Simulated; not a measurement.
Runs of the program on NbRu. The structure is cubic, space group Pm-3m (No. 221). Conventional cell: a = 3.184 Å, b = 3.184 Å, c = 3.184 Å, α = 90.00°, β = 90.00°, γ = 90.00°. Ru (site symmetry m-3m) has 8 Nb at 2.76 Å as nearest neighbours. Around Nb (site symmetry m-3m) lie 8 Ru at 2.76 Å.

| task | level | U | cutoff (eV) | smearing | basis error allowed | gap on the mesh (eV) | pressure (GPa) | V0 of scaled cells (Å³/atom) | B0 (GPa) |
| --- | --- | --- | --- | --- | --- | --- | --- | --- | --- |
| equation of state | PBEsol | - | - | fermi-dirac 0.05 eV | 0.0005 eV/atom | - | - | (b) | 252 |
| density of states | PBEsol+U | Nb d U = 6.2 eV, Ru d U = 7 eV | 247 | gaussian 0.05 eV | 0.001 eV/atom | none | -4.1 | - | - |
| single point | PBEsol | - | 247 | fermi-dirac 0.05 eV | 0.001 eV/atom | none | -9.6 | - | - |
| equation of state | r2SCAN | - | - | fermi-dirac 0.05 eV | 0.001 eV/atom | - | - | 15.78 | 245 |
| single point | LDA | - | 247 | gaussian 0.05 eV | 0.001 eV/atom | none | (a) | - | - |

Alike in all rows: potentials or basis all-electron LAPW, scalar-relativistic; no spin polarisation; cell as given; k mesh 8 × 8 × 8.

**Question.** Fill in the values left out.

**Answer.** (a) -14.3; (b) 15.48.

Caveats: U is the effective U less J, on atomic orbitals that reach past the spheres (some runs); U without spin polarisation on a metal has little footing (some runs); the U is typed as a test and isn't derived for this compound (some runs).

A k mesh can miss the band edges, and the runs leave out spin-orbit coupling on Nb, Ru.

A gap of «none» marks a metal or a gap under the smearing width.

Not every run made on this cell is shown here.

Timing: 5 timed runs behind this (inputs of 2 atoms) needed 13 s to 4.4 min of wall time each (median 33 s), on one thread of various Arm Neoverse and Intel Xeon processors. Of these: PBEsol single point, 13 s; LDA single point, 20 s; PBEsol equation of state, 1.7 min; r2SCAN equation of state, 4.4 min. Each time covers all that its run computed. The hosts were shared, so the times are rough. The program was a development build.
